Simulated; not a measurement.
# MnPt (P4/mmm): equation of state

The task here is to estimate one member of a computed series from the others.

Computed with an electronic-structure code (DFT PBE, scalar-relativistic, plane waves, PAW, unless a step's input says otherwise).

Spin polarisation is switched off on purpose; where the compound carries moments, volume, stiffness and gap are then not the real material's.

**Starting point**

It takes space group P4/mmm (No. 123, tetragonal). The conventional cell has a = 2.645 Å, b = 2.645 Å, c = 3.774 Å, α = 90.00°, β = 90.00°, γ = 90.00°. Mn (site symmetry 4/mmm) has 4 Mn at 2.64 Å and 8 Pt at 2.66 Å as nearest neighbours. Pt (site symmetry 4/mmm) is surrounded by 4 Pt at 2.64 Å and 8 Mn at 2.66 Å.

As a file:

```xyz
2
Lattice="2.6446 0.0000 0.0000 0.0000 2.6446 0.0000 0.0000 0.0000 3.7743" Properties=species:S:1:pos:R:3 pbc="T T T"
Mn    0.0000    0.0000    0.0000
Pt    1.3223    1.3223    1.8871
```

This cell comes from an earlier session at PBE: 13.198 Å³/atom at 0.02 GPa, on a 16×16×12 mesh.

Volume factors to run: 0.980, 1.020, 0.960, 1.040.

The first run:

input.yaml

```yaml
crystal:
  lattice:
    - [2.6268443502, 0.0, 0.0]
    - [0.0, 2.6268443502, 0.0]
    - [0.0, 0.0, 3.7489534443]
  atoms:
    - { symbol: Mn, position: [0.0, 0.0, 0.0] }
    - { symbol: Pt, position: [0.5, 0.5, 0.5] }
basis:
  ecutwfc: 420
  ecutrho_ratio: 4
kpoints:
  mp_grid: { grid: [16, 16, 12] }
hamiltonian:
  xc: pbe
scf:
  occupations: { method: gaussian, width: 0.05 }
output:
  forces: true
  stress: true
  eigenvalues: true
relax:
  f_tol: 0.01
  max_steps: 40
  cell: { stress_tol: 0.1, fix: [volume] }
```

Started as:

```
$ dft run input.yaml --threads 1 --pin off --max-ram 2560MiB --backend cpu --events-out ev --progress --plain --runs-dir out
```

Among the steps run: Volume × 0.980; At 1.020 of the relaxed volume; At 0.960 of the relaxed volume; Volume × 1.040.

One table of the session follows, with a row left open; its other results are not shown here.

It belongs to the step «The fit». 

```
volume (Å³/atom)  energy (meV/atom)  pressure (GPa)
          12.671              19.05           12.05
          12.934               4.57            5.68
          13.198               0.00            0.02
          13.462                  ?               ?
          13.726              16.27           -9.46
```

Q: Estimate the row for volume (Å³/atom) = 13.462 from the others.

Worked estimate for «energy (meV/atom)». A straight line through the neighbours (13.198, 0.00) and (13.726, 16.27) gives 0.00 + (16.27 − 0.00) × (13.462 − 13.198) / (13.726 − 13.198) = 8.13; a parabola fitted to 3 rows on both sides gives 3.90.

**Answer.** energy (meV/atom): 4.23; pressure (GPa): -5.00. In «energy (meV/atom)» the line misses by +3.90 and the parabola by -0.33.

Timing: 5 of the runs behind this (inputs of 2 atoms) took 28 to 51 s of wall time each (median 30 s), on one thread of Arm Neoverse V1. The hosts were shared with other jobs. The program was a development build.
